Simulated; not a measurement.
Method: DFT PBE, scalar-relativistic, plane waves, PAW. Settings: cutoff 420 eV, Γ-centred meshes spaced at most about 0.3 Å⁻¹ (2π included), Gaussian smearing. No spin polarisation.

These are static total energies at zero pressure.

Two forms of AlGaAs₂ were relaxed alike.

A.

```xyz
4
Lattice="4.0584 0.0000 0.0000 0.0000 4.0584 0.0000 0.0000 0.0000 5.7335" Properties=species:S:1:pos:R:3 pbc="T T T"
Al    2.0292    2.0292    2.8667
Ga    0.0000    0.0000    0.0000
As    2.0292    0.0000    1.4432
As    0.0000    2.0292    4.2903
```

B.

```xyz
4
Lattice="4.0457 0.0000 0.0000 -2.0228 3.5037 0.0000 0.0000 0.0000 6.6596" Properties=species:S:1:pos:R:3 pbc="T T T"
Al    0.0000    0.0000    3.3219
Ga    2.0228    1.1679    0.0051
As    2.0228    1.1679    2.4997
As    0.0000    0.0000    5.8142
```

Question: Which is lower in energy, and by how much?

Answer: A is lower, by 7 meV/atom. A has Al and Ga ordered on zinc blende sites, space group P-4m2 (No. 115), 23.6 Å³/atom and a gap of 0.86 eV on its mesh; B has Al and Ga ordered on wurtzite sites, space group P3m1 (No. 156), 23.6 Å³/atom and a gap of 0.60 eV. In A, Al is surrounded by 4 As at 2.48 Å; Ga has 4 As at 2.49 Å; As has 2 Al at 2.48 Å and 2 Ga at 2.49 Å. In B, Al has 4 As at 2.48–2.49 Å; Ga is surrounded by 4 As at 2.49 Å; As on its first site is surrounded by 3 Al at 2.48 Å and 1 Ga at 2.49 Å; 1 more site not described. Both come from invented guesses. Shaken at random and relaxed again, A came back. Shaken at random and relaxed again, B came back.

Kohn–Sham gaps at this level usually fall short of measured ones.

The zinc blende arrangement is favoured only slightly, as expected when both forms keep nearly identical tetrahedral bonds and the same volume per atom. Al and Ga are almost equal in size here, so neither ordering costs much strain. The preference may come from beyond the nearest neighbours, from the different mix of Al and Ga around As, or from both. It fits the usual behaviour of weakly ionic arsenides: the eclipsed bonds of wurtzite bring third neighbours closer, and the electrostatic gain is too small to pay for it.

The smaller gap of B should not be put down to wurtzite stacking alone, because the cation order changes too. Alternating Al and Ga layers along the polar axis remove the screw axis of the parent wurtzite, allowing conduction states of previously different symmetry to mix. Their repulsion probably lowers the band edge, much as in arsenide alloys ordered along the cubic body diagonal. The comparison ranks two ordered forms and leaves open whether either is favoured over the random alloy or separate AlAs and GaAs.
